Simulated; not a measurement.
Here are 2 structures of WN2, each relaxed with r2SCAN. No spin polarisation and no zero-point or thermal motion.

database P6_3/mmc (6 atoms):
Space group P6_3/mmc (No. 194). a = 2.916 Å, b = 2.916 Å, c = 7.747 Å, α = 90.00°, β = 90.00°, γ = 120.00°

| atom | site | symmetry | x | y | z |
| --- | --- | --- | --- | --- | --- |
| W | 2d | -6m2 | 0.3333 | 0.6667 | 0.7500 |
| N | 4e | 3m. | 0.0000 | 0.0000 | 0.9095 |

database P-6m2 (3 atoms):
Space group P-6m2 (No. 187). a = 2.910 Å, b = 2.910 Å, c = 3.893 Å, α = 90.00°, β = 90.00°, γ = 120.00°
```tsv
atom	site	symmetry	x	y	z
W	1f	-6m2	0.6667	0.3333	0.5000
N	2g	3m.	0.0000	0.0000	0.8181
```

Task: Which is lowest in energy with r2SCAN, and by how much?

Result: With r2SCAN the two lowest, database P6_3/mmc (6 atoms) and database P-6m2 (3 atoms), differ by 1 meV an atom, less than the 3 meV that these k meshes can be trusted to. Other structures, not computed here, could lie lower.

Task: Does the order change among the functionals that relaxed these cells?

Result: It can't be told. LDA agrees on the lowest cell. With PBEsol, PBE the lowest cells aren't resolved. PBEsol: database P6_3/mmc (6 atoms) 0, database P-6m2 (3 atoms) 0 meV an atom. LDA: database P6_3/mmc (6 atoms) 0, database P-6m2 (3 atoms) 3 meV an atom.

Task: What gaps does HSE06 give on these cells?

Result: database P6_3/mmc (6 atoms): 1.91 i (H → K–Γ (0.20)); database P-6m2 (3 atoms): 1.66 i (H → H–A (0.20)) (eV; d direct, i indirect).

Task: What gaps does PBE give on these cells?

Result: database P6_3/mmc (6 atoms): 1.28 i (H → K–Γ (0.20)); database P-6m2 (3 atoms): 1.12 i (H → H–A (0.20)) (eV; d direct, i indirect).

Spin-orbit coupling is left out, which matters wherever the heavy atoms make up the band edges.

Where an edge lies off the special points, it is a point of the mesh or the k point where a search put PBE's edge or least direct gap, reused for the other functionals, whose own edges may lie a little apart.

The meshes of the hybrids are coarse, so their gaps aren't converged to the digits shown.

Run times: 18 timed runs behind this (inputs of 3 to 6 atoms) took 1.4 to 77 s of wall time each (median 12 s), on 2 to 4 threads of Arm Neoverse V1 or Intel Xeon 6975P-C (Granite Rapids). For example: PBE band structure (2 runs), 1.4 to 3.9 s each; r2SCAN single point (2 runs), 2.5 to 6 s each; LDA relaxation (2 runs), 6.2 to 12 s each; PBE relaxation (2 runs), 7.1 to 15 s each; r2SCAN relaxation (2 runs), 10 to 22 s each; HSE06 single point (2 runs), 36 to 47 s each. This isn't a like-for-like benchmark. The hosts were shared, and the program was a development build.
